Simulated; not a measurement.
TiClO, 6 atoms in the cell. It takes space group Pmmn (No. 59, orthorhombic). The conventional cell has a = 3.380 Å, b = 3.790 Å, c = 8.030 Å, α = 90.00°, β = 90.00°, γ = 90.00°. Ti (site symmetry mm2) is surrounded by 2 O at 1.95 Å. Cl (site symmetry mm2) is surrounded by 2 Ti at 2.32 Å. Around O (site symmetry mm2) lie 2 Ti at 1.95 Å. 

- Program: an electronic-structure code
- Task: relaxation of cell and atoms
- Functional: PBE
- Potentials or basis: built-in PAW
- Cutoff: 420 eV (not typed: the program's choice for these potentials)
- k mesh: 6 × 5 × 3
- Occupations: fermi-dirac, width 0.05 eV
- Spin: no spin polarisation

Potentials or basis: built-in PAW.

The run is started by

```sh
$ dft run input.yaml --threads 2 --pin off --max-ram 5632MiB --backend cpu --events-out ev --progress --plain --runs-dir out
```

Hardware: 2 threads of Arm Neoverse V2, on a shared host.

Estimate the wall time of this run.

Wall time 54 s on 2 threads of Arm Neoverse V2, with other jobs on the host, peak memory 0.42 GiB. Counts: scf iterations 130, plane waves 2227, k points 24, bands 31, ion steps 20.
